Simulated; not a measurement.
Crystal: SrIr2.

```
Ir Sr
1.0
     0.00000    3.85000    3.85000
     3.85000    0.00000    3.85000
     3.85000    3.85000    0.00000
Ir Sr
4 2
Direct
  0.12500 0.62500 0.12500
  0.12500 0.12500 0.62500
  0.62500 0.12500 0.12500
  0.12500 0.12500 0.12500
  0.75000 0.75000 0.75000
  0.50000 0.50000 0.50000
```

| Property | Result |
| --- | --- |
| Program | unnamed code |
| Task | single point |
| Functional | PBEsol |
| Potentials or basis | built-in PAW |
| Cutoff | 420 eV (not typed: the program's choice for these potentials) |
| k mesh | 6 × 6 × 6 |
| Occupations | fermi-dirac, width 0.05 eV |
| Spin | no spin polarisation |

On this cell: pressure -3.8 GPa; largest force zero by symmetry; band gap on the k mesh none (metal or under the smearing width).

The same run follows on a disturbed copy (atoms moved at random, drawn with an rms of 0.05 Å):

```
CELL_PARAMETERS angstrom
0.00000 3.85000 3.85000
3.85000 0.00000 3.85000
3.85000 3.85000 0.00000
ATOMIC_POSITIONS crystal
Ir 0.12596 0.62448 0.11937
Ir 0.12246 0.12809 0.62431
Ir 0.63476 0.12192 0.12094
Ir 0.12184 0.12373 0.13534
Sr 0.75193 0.73974 0.75955
Sr 0.50891 0.49240 0.50315
```

What changes?

The energy (extrapolated to zero smearing) moves by +4.2 meV/atom; pressure -3.6 GPa; largest force 0.356 eV/Å; band gap on the k mesh none (metal or under the smearing width).

Forces on the atoms (eV/Å):
```
Ir   0.129  0.234  0.008
Ir  -0.259  0.117 -0.008
Ir   0.095  0.092 -0.125
Ir  -0.110  0.121  0.110
Sr   0.009 -0.270  0.164
Sr   0.136 -0.293 -0.150
```

Stress tensor (GPa, compression positive):
```
-3.49  0.02 -0.02
 0.02 -3.54  0.00
-0.02  0.00 -3.63
```

Caveats: the PAW data sets come from PBE, with cores solved anew for the run's functional, which leaves a small shift of forces and pressure.

Timing: of two timed runs behind this (PBEsol single point; inputs of 6 atoms), the shorter took 3.3 s of wall time and the longer 30 s, on one thread of Intel Xeon at 2.3 GHz. Launch command: `dft run input.yaml --threads 1 --pin off --max-ram 3584MiB --backend cpu --events-out ev --progress --plain --runs-dir out`. The hosts were shared with other jobs. The program was a development build.
